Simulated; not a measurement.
HCl on a (100) slab of AlN (P6_3mc (No. 186)), 6 planes, outer planes AlN (top) and AlN (bottom), 1 a cell of 31.0 Å², relaxed and still whole (its atoms last):

```
CELL_PARAMETERS angstrom
6.21883 0.00000 0.00000
0.00000 4.97878 0.00000
0.00000 0.00000 25.56608
ATOMIC_POSITIONS crystal
Al 0.50000 0.99844 0.31291
Al 0.00000 0.99844 0.31291
N 0.50000 0.61656 0.31291
N 0.00000 0.61656 0.31291
Al 0.75000 0.49844 0.34802
Al 0.25000 0.49844 0.34802
N 0.75000 0.11656 0.34802
N 0.25000 0.11656 0.34802
Al 0.75000 0.99844 0.41824
Al 0.25000 0.99844 0.41824
N 0.75000 0.61656 0.41824
N 0.25000 0.61656 0.41824
Al 0.00003 0.49656 0.45151
Al 0.49997 0.49656 0.45151
N 0.00006 0.11634 0.45226
N 0.49994 0.11634 0.45226
Al 0.00048 0.00442 0.52597
Al 0.49952 0.00442 0.52597
N 0.00012 0.62282 0.52372
N 0.49988 0.62282 0.52372
Al 0.25000 0.47299 0.54871
Al 0.75000 0.47354 0.54855
N 0.25000 0.12010 0.55671
N 0.75000 0.12031 0.55628
Cl 0.75000 0.10410 0.67489
H 0.75000 0.10938 0.72554
```

Computed with DFT PBE+D3(BJ), scalar-relativistic, plane waves, PAW. Cutoff 420 eV; k points 3×3×1 on the computed 26-atom cell (Γ-centred); Gaussian smearing, width 0.05 eV; no spin polarisation. The cell repeats along c with a dipole correction in the vacuum.

It binds with 0.18 eV a molecule against the clean slab and the free molecule (no zero-point or thermal terms); its shortest contact is Cl–N 3.03 Å. Take first-order desorption with no barrier to adsorption, no reaction on the face and an assumed prefactor of 10^13 s⁻¹.

Task: How long does a molecule stay at 573 K?

Result: τ = ν⁻¹·exp(E/k_BT) with k_BT = 0.0494 eV: E/k_BT = 3.6, so τ ≈ 4×10^-12 s. At about one hit a site a second (10⁻⁶ mbar) the coverage is near τ × 1 s⁻¹, so a layer needs more than atmospheric pressure.

Task: Where does its peak lie in a desorption experiment heated at 2 K/s?

Result: The peak obeys E/(k_B·T_p²) = (ν/β)·exp(−E/k_BT_p). Solving gives T_p ≈ 69 K (E/k_BT_p = 30.1). An error of 0.1 eV in E moves it by about 39 K, and larger molecules have larger prefactors, which lowers it.

Task: Another start (random tilt) ends as Cl + H with E_ads = -3.51 eV (negative is bound). What does this add?

Result: The reacted state lies 3.33 eV below the whole molecule, and a relaxation reached it with no barrier from that start. The whole molecule may then be a precursor, and τ and T_p above hold only if it doesn't react first.

The clean reference is an ideal cut relaxed in this small cell. Real faces with dangling bonds reconstruct or are passivated, and a lower clean face would weaken the binding, shorten τ and lower T_p.

Wall times, where recorded: PBE+D3(BJ) cell relaxation (4 atoms), 12 s on 2 threads; PBE+D3(BJ) single point (3 runs, 2 to 26 atoms), 1.9 to 17 s each on 4 threads; PBE+D3(BJ) relaxation (4 runs, 2 to 26 atoms), 32 s to 3.9 min each on 1 to 4 threads. They ran on Arm Neoverse V1 (where recorded). Launch command of the longest: `dft run input.yaml --threads 4 --pin off --max-ram 10240MiB --backend cpu --events-out ev --progress --plain --runs-dir out`. The times give a sense of scale, and aren't a controlled comparison. Some hosts were shared, and the program was a development build.
